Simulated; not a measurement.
The calculation used DFT PBEsol, scalar-relativistic, plane waves, PAW.

Structure of NbSb₂:

```
Nb Sb
1.0
     5.11432   -1.80757    0.00253
     5.11432    1.80757    0.00253
    -4.16203    0.00000    7.19207
Nb Sb
2 4
Direct
  0.15145 0.15145 0.18972
  0.84855 0.84855 0.81028
  0.40501 0.40501 0.11306
  0.59499 0.59499 0.88694
  0.85147 0.85147 0.46454
  0.14853 0.14853 0.53546
```

Cutoff 420 eV; k points 10×10×6 on the computed 6-atom cell (Γ-centred); Gaussian smearing, width 0.10 eV; no spin polarisation.

Levels along Γ–C | C2–Y2–Γ–M2–D | D2–A–Γ | L2–Γ–V2, in eV from the Fermi level, sorted by energy at each point. Points in fractions of the primitive reciprocal vectors: Γ (0.000 0.000 0.000), C (-0.292 0.292 0.000), C2 (-0.708 -0.292 0.000), Y2 (-0.500 -0.500 0.000), M2 (-0.500 -0.500 0.500), D (-0.734 -0.266 0.500), D2 (-0.266 0.266 0.500), A (0.000 0.000 0.500), L2 (-0.500 0.000 0.500), V2 (-0.500 0.000 0.000).
| point | k (1/Å, with 2π) | band 40 | band 41 | band 42 | band 43 | band 44 | band 45 | band 46 |
| --- | --- | --- | --- | --- | --- | --- | --- | --- |
| Γ | 0.000 | -1.51 | -0.95 | -0.78 | -0.36 | 0.53 | 1.36 | 2.23 |
| - | 0.145 | -1.51 | -1.13 | -1.00 | -0.33 | 0.65 | 1.52 | 2.01 |
| - | 0.290 | -1.71 | -1.42 | -1.18 | -0.42 | 0.88 | 1.45 | 1.73 |
| - | 0.434 | -1.99 | -1.56 | -1.18 | -0.66 | 0.96 | 1.32 | 1.62 |
| - | 0.579 | -2.10 | -1.66 | -1.26 | -0.94 | 0.97 | 1.51 | 1.63 |
| - | 0.724 | -1.88 | -1.68 | -1.48 | -1.15 | 1.00 | 1.39 | 1.57 |
| - | 0.869 | -1.78 | -1.63 | -1.59 | -1.19 | 0.83 | 1.06 | 1.48 |
| C | 1.014 | -2.11 | -1.44 | -1.27 | -1.02 | 0.62 | 0.89 | 1.28 |
| C2 | 1.014 | -2.11 | -1.44 | -1.27 | -1.02 | 0.62 | 0.89 | 1.28 |
| - | 1.117 | -1.85 | -1.27 | -0.98 | -0.87 | 0.57 | 0.86 | 1.08 |
| - | 1.221 | -1.51 | -1.10 | -0.78 | -0.73 | 0.55 | 0.86 | 0.89 |
| - | 1.324 | -1.25 | -0.97 | -0.65 | -0.54 | 0.41 | 0.71 | 1.06 |
| - | 1.428 | -1.01 | -0.91 | -0.53 | -0.23 | 0.15 | 0.63 | 1.36 |
| - | 1.531 | -0.85 | -0.68 | -0.34 | -0.14 | 0.08 | 0.55 | 1.67 |
| - | 1.635 | -0.80 | -0.43 | -0.38 | -0.10 | 0.30 | 0.50 | 1.74 |
| Y2 | 1.738 | -0.78 | -0.60 | -0.26 | 0.01 | 0.38 | 0.50 | 1.71 |
| - | 1.839 | -0.85 | -0.72 | -0.31 | -0.15 | 0.50 | 0.56 | 1.49 |
| - | 1.941 | -1.05 | -0.91 | -0.49 | -0.47 | 0.60 | 0.87 | 1.27 |
| - | 2.042 | -1.19 | -1.05 | -0.72 | -0.65 | 0.64 | 1.21 | 1.32 |
| - | 2.143 | -1.23 | -1.14 | -0.90 | -0.58 | 0.63 | 1.33 | 1.60 |
| - | 2.245 | -1.28 | -1.02 | -0.90 | -0.46 | 0.59 | 1.46 | 1.65 |
| - | 2.346 | -1.44 | -0.95 | -0.82 | -0.38 | 0.55 | 1.39 | 2.03 |
| Γ | 2.447 | -1.51 | -0.95 | -0.78 | -0.36 | 0.53 | 1.36 | 2.23 |
| - | 2.536 | -1.50 | -0.94 | -0.77 | -0.37 | 0.53 | 1.39 | 2.11 |
| - | 2.625 | -1.46 | -0.91 | -0.72 | -0.43 | 0.54 | 1.46 | 1.89 |
| - | 2.713 | -1.39 | -0.86 | -0.62 | -0.50 | 0.54 | 1.46 | 1.72 |
| - | 2.802 | -1.34 | -0.81 | -0.55 | -0.47 | 0.54 | 1.33 | 1.69 |
| - | 2.890 | -1.30 | -0.77 | -0.55 | -0.27 | 0.50 | 1.19 | 1.66 |
| - | 2.979 | -1.04 | -0.67 | -0.51 | -0.06 | 0.42 | 1.10 | 1.60 |
| M2 | 3.067 | -0.97 | -0.54 | -0.52 | 0.06 | 0.34 | 1.07 | 1.56 |
| - | 3.183 | -0.93 | -0.62 | -0.51 | 0.00 | 0.04 | 1.33 | 1.57 |
| - | 3.300 | -0.97 | -0.87 | -0.49 | -0.30 | -0.12 | 1.46 | 1.60 |
| - | 3.416 | -1.42 | -0.90 | -0.88 | -0.22 | -0.12 | 1.46 | 1.64 |
| - | 3.532 | -1.50 | -1.31 | -0.99 | -0.29 | 0.18 | 1.44 | 1.56 |
| - | 3.648 | -1.82 | -1.66 | -1.16 | -0.32 | 0.54 | 1.26 | 1.40 |
| - | 3.764 | -2.00 | -1.80 | -1.40 | -0.35 | 0.81 | 1.12 | 1.37 |
| D | 3.881 | -2.14 | -1.76 | -1.61 | -0.47 | 0.85 | 1.09 | 1.44 |
| D2 | 3.881 | -2.14 | -1.76 | -1.61 | -0.47 | 0.85 | 1.09 | 1.44 |
| - | 4.013 | -1.93 | -1.85 | -1.52 | -0.72 | 0.75 | 1.02 | 1.54 |
| - | 4.145 | -1.92 | -1.65 | -1.30 | -1.04 | 0.55 | 1.09 | 1.58 |
| - | 4.277 | -1.95 | -1.44 | -1.34 | -1.14 | 0.39 | 1.33 | 1.43 |
| - | 4.409 | -1.90 | -1.38 | -1.32 | -1.00 | 0.27 | 1.31 | 1.71 |
| - | 4.541 | -1.78 | -1.45 | -0.96 | -0.66 | 0.14 | 1.41 | 1.83 |
| - | 4.673 | -1.63 | -1.42 | -0.84 | -0.08 | -0.03 | 1.63 | 1.84 |
| A | 4.805 | -1.50 | -1.08 | -0.81 | -0.12 | 0.16 | 1.76 | 1.79 |
| - | 4.868 | -1.48 | -1.03 | -0.82 | -0.26 | 0.29 | 1.72 | 1.76 |
| - | 4.930 | -1.43 | -0.91 | -0.83 | -0.46 | 0.47 | 1.63 | 1.77 |
| - | 4.992 | -1.38 | -0.89 | -0.72 | -0.64 | 0.59 | 1.55 | 1.84 |
| - | 5.055 | -1.36 | -0.92 | -0.75 | -0.57 | 0.62 | 1.47 | 1.99 |
| - | 5.117 | -1.39 | -0.94 | -0.80 | -0.45 | 0.59 | 1.41 | 2.17 |
| - | 5.179 | -1.47 | -0.95 | -0.79 | -0.38 | 0.55 | 1.38 | 2.21 |
| Γ | 5.242 | -1.51 | -0.95 | -0.78 | -0.36 | 0.53 | 1.36 | 2.23 |
| L2 | 5.242 | -1.99 | -1.60 | -1.16 | -0.56 | 0.36 | 1.05 | 1.57 |
| - | 5.379 | -2.06 | -1.58 | -1.22 | -0.73 | 0.42 | 0.98 | 1.66 |
| - | 5.516 | -2.07 | -1.62 | -1.24 | -0.96 | 0.61 | 0.91 | 1.68 |
| - | 5.652 | -2.10 | -1.72 | -1.06 | -0.99 | 0.74 | 0.98 | 1.65 |
| - | 5.789 | -1.89 | -1.64 | -1.00 | -0.77 | 0.79 | 1.11 | 1.75 |
| - | 5.926 | -1.66 | -1.35 | -1.01 | -0.49 | 0.74 | 1.43 | 1.78 |
| - | 6.063 | -1.52 | -1.08 | -0.92 | -0.35 | 0.61 | 1.50 | 2.05 |
| Γ | 6.199 | -1.51 | -0.95 | -0.78 | -0.36 | 0.53 | 1.36 | 2.23 |
| - | 6.333 | -1.50 | -1.10 | -0.94 | -0.34 | 0.62 | 1.49 | 2.11 |
| - | 6.468 | -1.60 | -1.38 | -1.08 | -0.42 | 0.82 | 1.48 | 1.77 |
| - | 6.602 | -1.75 | -1.45 | -1.16 | -0.62 | 0.96 | 1.05 | 1.73 |
| - | 6.736 | -1.89 | -1.53 | -1.29 | -0.88 | 0.93 | 1.16 | 1.67 |
| - | 6.870 | -1.73 | -1.54 | -1.42 | -1.13 | 1.03 | 1.31 | 1.71 |
| - | 7.004 | -1.77 | -1.58 | -1.31 | -1.11 | 1.09 | 1.62 | 1.82 |
| V2 | 7.138 | -1.78 | -1.61 | -1.37 | -0.94 | 1.22 | 1.68 | 1.93 |

Spin-orbit coupling is left out, which matters for the bands of heavy elements.

Cost: 1 run of about 6.8 core-minutes, on Arm Neoverse V1 (shared hosts).